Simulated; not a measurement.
Write the native input for the program that does the following.

```yaml
Task: relaxation of cell and atoms
Functional: PBEsol
Dispersion: D4
Potentials_or_basis: built-in PAW
Cutoff: "420 eV (not typed: the program's choice for these potentials)"
k_mesh: 9 × 9 × 9
Occupations: fermi-dirac, width 0.05 eV
Spin: no spin polarisation
```

Crystal: AlIr.

```
Ir Al
1.0
     2.99455    0.00000    0.00000
     0.00000    2.99455    0.00000
     0.00000    0.00000    2.99455
Ir Al
1 1
Direct
  0.50000 0.50000 0.50000
  0.00000 0.00000 0.00000
```

The cell comes from a database or a generator and needn't be the stable form of this composition.

These files were run (other wordings do the same):

input.yaml

```yaml
crystal:
  lattice:
    - [2.99455485, 0.0, 0.0]
    - [0.0, 2.99455485, 0.0]
    - [0.0, 0.0, 2.99455485]
  atoms:
    - { symbol: Ir, position: [0.5, 0.5, 0.5] }
    - { symbol: Al, position: [0.0, 0.0, 0.0] }
hamiltonian:
  xc: pbesol
  pseudopotentials: { kind: paw }
  dispersion: d4
kpoints:
  mp_grid: { grid: [9, 9, 9] }
scf:
  occupations: { method: fermi_dirac, width: 0.05 }
output:
  forces: true
  stress: true
  eigenvalues: true
relax:
  f_tol: 0.01
  max_steps: 40
  cell: { stress_tol: 0.05 }
```

Potentials or basis: built-in PAW.

The run is started by

```sh
$ dft run input.yaml --threads 2 --pin off --max-ram 5632MiB --backend cpu --events-out ev --progress --plain --runs-dir out
```

It gave:

The relaxed volume is 13.12 Å³/atom. The relaxed cell is a = 2.971 Å, b = 2.971 Å, c = 2.971 Å, α = 90.00°, β = 90.00°, γ = 90.00° and the space group after relaxing (to 0.05 Å) is Pm-3m (No. 221). The energy gained by relaxing is 5.6 meV/atom and the ionic steps are 5. The pressure after relaxing is 0.0 GPa. The band gap on the k mesh is none (metal or under the smearing width).

Caveat: the plane-wave basis is chosen anew once the cell has moved, so the energies of steps on either side of that aren't comparable; pairwise dispersion overbinds metals, which lowers pressure and volume; the PAW data sets come from PBE, with cores solved anew for the run's functional, which leaves a small shift of forces and pressure.

Wall time 3.4 s on 2 threads of Arm Neoverse V2, on a shared host, peak memory 0.29 GiB.
